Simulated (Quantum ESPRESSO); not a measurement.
Wanted: the native input for a Quantum ESPRESSO 7.5 run.

```yaml
Task: relaxation of cell and atoms
Functional: LDA
Potentials_or_basis: SSSP 1.3 efficiency PBE
Cutoff: 857 eV
Density_cutoff: 6884 eV
k_mesh: 10 × 10 × 10
Occupations: fermi-dirac, width 0.05 eV
Spin: no spin polarisation
Target_pressure: 30 GPa
Form_of_the_LDA_correlation: PZ81
Mixing_beta: 0.5
Most_SCF_iterations: 120
SCF_threshold: 4e-10 Ry
Most_ionic_steps: 40
Forc_conv_thr: 0.0004 Ry/bohr
Etot_conv_thr: 1e-05 Ry
Ion_dynamics: bfgs
Cell_dynamics: bfgs
Press_conv_thr: 0.3 kbar
```

NbC (Niobocarbide):

```
Nb C
1.0
     0.00000    2.23455    2.23455
     2.23455    0.00000    2.23455
     2.23455    2.23455    0.00000
Nb C
1 1
Cartesian
  0.0000 0.0000 0.0000
  2.2346 2.2346 2.2346
```

The input as run:

pw.in

```
&CONTROL
  calculation = 'vc-relax'
  prefix = 'pwscf'
  outdir = './tmp'
  pseudo_dir = './pseudo'
  tprnfor = .true.
  tstress = .true.
  disk_io = 'low'
  nstep = 40
  forc_conv_thr = 0.0004
  etot_conv_thr = 1d-05
/
&SYSTEM
  ibrav = 0
  nat = 2
  ntyp = 2
  ecutwfc = 63
  ecutrho = 506
  nbnd = 15
  input_dft = 'pz'
  occupations = 'smearing'
  smearing = 'fd'
  degauss = 0.00367493
/
&ELECTRONS
  conv_thr = 4d-10
  electron_maxstep = 120
  mixing_beta = 0.5
/
&IONS
  ion_dynamics = 'bfgs'
/
&CELL
  cell_dynamics = 'bfgs'
  press = 300
  press_conv_thr = 0.3
/
ATOMIC_SPECIES
Nb    92.9064 Nb.pbe-spn-kjpaw_psl.0.3.0.UPF
C     12.0110 C.pbe-n-kjpaw_psl.1.0.0.UPF
CELL_PARAMETERS bohr
   0.0000000000    4.2226875118    4.2226875118
   4.2226875118    0.0000000000    4.2226875118
   4.2226875118    4.2226875118    0.0000000000
ATOMIC_POSITIONS bohr
Nb     0.0000000000    0.0000000000    0.0000000000
C      4.2226875118    4.2226875118    4.2226875118
K_POINTS automatic
10 10 10 0 0 0
```

Potentials or basis: SSSP 1.3 efficiency PBE.

Run with:

```console
$ OMP_NUM_THREADS=1 pw.x -in pw.in > pw.out
```

It gave:

The relaxed volume is 10.07 Å³/atom. The relaxed cell is a = 3.054 Å, b = 3.054 Å, c = 3.054 Å, α = 60.00°, β = 60.00°, γ = 60.00° and the space group after relaxing (to 0.05 Å) is Fm-3m (No. 225). The energy change on relaxing (the enthalpy is what falls) is +62.7 meV/atom and the ionic steps are 5. The pressure after relaxing is 29.9 GPa and the band gap on the k mesh is none (metal or under the smearing width).

Caveat: the potentials were made for another functional, which shifts forces and pressure.

It took 74 s on 1 thread of Arm Neoverse V2 (shared host), peak memory 0.16 GiB.
